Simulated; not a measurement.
Crystal: LaNiC2.

```
La Ni C
1.0
     3.99680    0.00000    0.00000
     0.00000    2.26940    3.05973
     0.00000   -2.26940    3.05973
La Ni C
1 1 2
Direct
  0.00000 0.00054 0.00054
  0.50000 0.61158 0.61158
  0.50000 0.15180 0.45108
  0.50000 0.45108 0.15180
```

The cell is a database's computed one.

- Program: an electronic-structure code
- Task: relaxation of cell and atoms
- Functional: BLYP
- Potentials or basis: built-in PAW
- Cutoff: 420 eV (not typed: the program's choice for these potentials)
- k mesh: 7 × 7 × 7
- Occupations: fermi-dirac, width 0.05 eV
- Spin: collinear spin, ferromagnetic start
- Starting moments: [0.0, 1.0, 0.0, 0.0] μB

At the start: volume 13.88 Å³/atom.

Task: Where does the relaxation end?

Result: It ends after 11 steps and the volume is 14.74 Å³/atom (+6.2 %); space group Amm2 (No. 38, to 0.05 Å); moment 0.00 μB per cell.

The path:
```
step  energy change (eV)  largest force (eV/Å)  volume (Å³)
   1              0.0000                0.2623        55.51
   2             -0.0470                0.3909        59.58
   3             -0.0703                0.2703        58.66
   4             -0.0726                0.5303        58.94
   5             -0.0778                0.0213        58.87
   6             -0.0779                0.0163        58.87
   7             -0.0779                0.0027        58.87
   8             -0.0841                0.0017        58.87
   9             -0.0840                0.0025        58.96
  10             -0.0840                0.0004        58.94
  11             -0.0841                0.0004        58.94
```

Final structure:
```xyz
4
Lattice="4.0738 0.0000 0.0000 0.0000 2.3063 3.1368 0.0000 -2.3063 3.1368" Properties=species:S:1:pos:R:3 pbc="T T T"
La    0.0000    0.0000   -0.0130
Ni    2.0369    0.0000    3.8547
C     2.0369   -0.6749    1.8904
C     2.0369    0.6749    1.8904
```

Caveat: the plane-wave basis is chosen anew once the cell has moved, so the energies of steps on either side of that aren't comparable; the PAW data sets come from PBE, with cores solved anew for the run's functional, which leaves a small shift of forces and pressure; the starting moments weren't kept.

The BLYP cell relaxation behind this (4 atoms in its input) took 68 s of wall time on 2 threads of Intel Xeon 6975P-C (Granite Rapids), with a peak memory of 0.59 GiB. The command was `dft run input.yaml --threads 2 --pin off --max-ram 5632MiB --backend cpu --events-out ev --progress --plain --runs-dir out`. The host was shared with other jobs. The program was a development build.
